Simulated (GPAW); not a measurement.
Runs of GPAW 26.7.0 on ScF3. Symmetry: Pm-3m, No. 221, cubic system. The conventional cell has a = 4.012 Å, b = 4.012 Å, c = 4.012 Å, α = 90.00°, β = 90.00°, γ = 90.00°. Sc (site symmetry m-3m) is surrounded by 6 F at 2.01 Å. F (site symmetry 4/mmm) has 2 Sc at 2.01 Å as nearest neighbours. 

| task | level | potentials or basis | U | k mesh | cutoff (eV) | smearing | maxiter | older calculator (legacy_gpaw) | eigensolver | band path | band points | other keys | gap on the mesh (eV) | pressure (GPa) | V0 of scaled cells (Å³/atom) | B0 (GPa) |
| --- | --- | --- | --- | --- | --- | --- | --- | --- | --- | --- | --- | --- | --- | --- | --- | --- |
| equation of state | optB88-vdW | GPAW PAW data sets (gpaw-data 1.2.1), pw | - | 6 × 6 × 6 | 800 | fermi-dirac 0.05 eV | 150 | yes | - | - | - | - | - | - | 16.57 | (a) |
| single point | PBE+U | GPAW PAW data sets (gpaw-data 1.2.1), pw | Sc d U = 1 eV | 6 × 6 × 6 | 600 | fermi-dirac 0.01 eV | 150 | - | - | - | - | - | 6.64 | 4.4 | - | - |
| single point | PBE | GPAW PAW data sets (gpaw-data 1.2.1), pw | - | 11 × 11 × 11 | 800 | fermi-dirac 0.05 eV | 75 | - | - | - | - | several, not listed | 6.34 | 2.2 | - | - |
| single point | PBE | GPAW PAW data sets (gpaw-data 1.2.1), pw | - | 6 × 6 × 6 | 900 | fermi-dirac 0.05 eV | 100 | - | - | - | - | several, not listed | (b) | 2.2 | - | - |
| equation of state | BLYP+D4 | PAW data sets generated in the run's folder for this functional, pw | - | 6 × 6 × 6 | 800 | fermi-dirac 0.05 eV | 150 | - | davidson | - | - | - | - | - | 16.55 | 92 |
| band structure | LDA | the program's PAW data sets (release 1.2.1) made for this functional, newer versions, pw | - | 6 × 6 × 6 | 800 | fermi-dirac 0.05 eV | 150 | - | - | GXMGRX,MR | 100 | - | 6.20 | -3.8 | - | - |

Alike in all rows: no spin polarisation; cell as given.

Task: Estimate the missing entries.

Result: (a) 93; (b) 6.33.

Caveats: the PAW data sets were made with another functional, which shifts forces and pressure a little (some runs); the cutoff is short for stress and forces, so pressures can be off by a GPa or more (some runs); an odd mesh through Γ misses points on the zone boundary, where band edges often lie (some runs).

Wall time of the runs with 4 atoms in the input: PBE+U single point, 25 s; PBE single point (2 runs), 44 s to 1.7 min each; LDA band structure, 2.8 min; optB88-vdW equation of state, 4 min; BLYP+D4 equation of state, 4 min. They ran on one thread of Arm Neoverse V1 or Intel Xeon Platinum 8175M (Skylake/Cascade Lake). The times give a sense of scale, and aren't a controlled comparison. The hosts were shared with other jobs, which can slow a run.
